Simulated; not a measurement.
**LaAg: equation of state**

One table from this session's results is given with a row withheld; the runs are named, their logs left out.

Program: an electronic-structure code. Level of theory: DFT PBEsol, scalar-relativistic. These are calculated values, not measurements.

## Starting point

It takes space group P4/mmm (No. 123, tetragonal). The conventional cell has a = 3.808 Å, b = 3.808 Å, c = 3.818 Å, α = 90.00°, β = 90.00°, γ = 90.00°. Around La (site symmetry 4/mmm) lie 8 Ag at 3.30 Å. Around Ag (site symmetry 4/mmm) lie 8 La at 3.30 Å.

Coordinates:

```
CELL_PARAMETERS angstrom
3.80799 0.00000 0.00000
0.00000 3.80799 0.00000
0.00000 0.00000 3.81828
ATOMIC_POSITIONS crystal
La 0.50000 0.50000 0.50000
Ag 0.00000 0.00000 0.00000
```

Structure from a Materials Project entry, not relaxed further.

Atoms are numbered in the order of the input: La1, Ag2.

Set-up of the first run:

Contents of input.yaml:

```yaml
crystal:
  lattice:
    - [3.7309143723, 0.0, 0.0]
    - [0.0, 3.7309143723, 0.0]
    - [0.0, 0.0, 3.7409978344]
  atoms:
    - { symbol: La, position: [0.5, 0.5, 0.5] }
    - { symbol: Ag, position: [0.0, 0.0, 0.0] }
kpoints:
  mp_grid: { grid: [10, 10, 10] }
scf:
  occupations: { method: fermi_dirac, width: 0.05 }
hamiltonian:
  xc: pbesol
  pseudopotentials: { kind: all_electron, lapw: { basis_error: 0.001 } }
output:
  forces: true
  stress: true
  eigenvalues: true
```

Steps of the session up to this table: Volume × 0.9405, LAPW; Volume × 0.9405, PAW; Volume × 0.9405, crystal datasets; Volume × 0.98, LAPW; Volume × 0.98, PAW; Volume × 1.02, LAPW; Volume × 1.02, PAW; Volume × 1.06, LAPW; Volume × 1.06, PAW; Volume × 1.06, crystal datasets.

One of the session's tables, all rows but one given; the rest of the session is left out.

```
          method  volume (Å³/atom)  pressure (GPa)
            LAPW            26.037            0.89
            LAPW            27.130           -1.41
            LAPW            27.684           -2.41
            LAPW            28.238           -3.30
            LAPW            29.345           -4.83
             PAW            26.037            0.88
             PAW            27.130           -1.42
             PAW            27.684               ?
             PAW            28.238           -3.31
             PAW            29.345           -4.84
crystal datasets            26.037            0.89
crystal datasets            27.684           -2.41
crystal datasets            29.345           -4.83
```

**Question.** Estimate the row for PAW, 27.684.

As computed: pressure (GPa): -2.42. In the column «pressure (GPa)» it lies between LAPW, 28.238 (-3.30) and LAPW, 27.684 (-2.41).

To keep in mind: Shape and positions are held, so a fully relaxed modulus can be lower. Warnings in the runs' records: gradients without spin orbit, crystal datasets made.

Timing: 13 timed runs behind this (inputs of 2 atoms) needed 8.5 to 39 s of wall time each (median 22 s), on one thread (processor not recorded). The program was a development build.
